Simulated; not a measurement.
MnPt3: a faulty run and its cure

Someone meant to compute MnPt3 with PBE, plane waves and PAW and wrote this input.

```yaml
crystal:
  lattice:
    - [3.897, 0.0, 0.0]
    - [0.0, 3.897, 0.0]
    - [0.0, 0.0, 3.897]
  atoms:
    - { symbol: Mn, position: [0.0, 0.0, 0.0], spin: 4.13 }
    - { symbol: Pt, position: [0.0, 0.5, 0.5], spin: 0.17 }
    - { symbol: Pt, position: [0.5, 0.0, 0.5], spin: 0.17 }
    - { symbol: Pt, position: [0.5, 0.5, 0.0], spin: 0.17 }
basis:
  ecutwfc: 420
kpoints:
  mp_grid: { grid: [12, 12, 12] }
hamiltonian:
  xc: pbe96
scf:
  occupations: { method: gaussian, width: 0.1 }
output:
  forces: true
  stress: true
  eigenvalues: true
  populations: true
magnetization:
  spin_polarized: true
```

Command:

```bash
dft run input.yaml --threads 1 --pin off --max-ram 2560MiB --backend cpu --events-out ev --progress --plain --runs-dir out
```

From the log:

```text
Error: YAML parse error: error: line 16 column 7: hamiltonian.xc: unknown variant `pbe96`, expected one of `lda`, `lda-pw`, `pw92`, `pbe`, `pbesol`, `rpbe`, `revpbe`, `blyp`, `pbe0`, `revpbe0`, `b3lyp`, `b3lyp5`, `hse06`, `wpbeh`, `hiss`, `lc_wpbe`, `cam_b3lyp`, `hf`, `r2scan`, `r2scanh`, `r2scan0`, `r2scan50`
  --> <input>:16:7
   |
14 |   mp_grid: { grid: [12, 12, 12] }
15 | hamiltonian:
16 |   xc: pbe96
   |       ^ hamiltonian.xc: unknown variant `pbe96`, expected one of `lda`, `lda-pw`, `pw92`, `pbe`, `pbesol`, `rpbe`, `revpbe`, `blyp`, `pbe0`, `revpbe0`, `b3lyp`, `b3lyp5`, `hse06`, `wpbeh`, `hiss`, `lc_wpbe`, `cam_b3lyp`, `hf`, `r2scan`, `r2scanh`, `r2scan0`, `r2scan50`
17 | scf:
18 |   occupations: { method: gaussian, width: 0.1 }
   |
```

Task: Why did this happen?

Result: The fault is a functional's name that the program doesn't know. The name isn't in the program's list. The cure is a listed name.

Mended input, as a difference (which also takes the starting moments of the reference run):

```diff
 crystal:
   atoms:
-    - { symbol: Pt, position: [0.0, 0.5, 0.5], spin: 0.17 }
-    - { symbol: Pt, position: [0.5, 0.0, 0.5], spin: 0.17 }
-    - { symbol: Pt, position: [0.5, 0.5, 0.0], spin: 0.17 }
+    - { symbol: Pt, position: [0.0, 0.5, 0.5], spin: 0.14 }
+    - { symbol: Pt, position: [0.5, 0.0, 0.5], spin: 0.14 }
+    - { symbol: Pt, position: [0.5, 0.5, 0.0], spin: 0.14 }
 hamiltonian:
-  xc: pbe96
+  xc: pbe
```

The mended run converges, with no gap, a pressure of 5.26 GPa.

Time of the mended run: 40 s on 1 thread of Arm Neoverse V1, on a shared host, peak memory 0.58 GiB.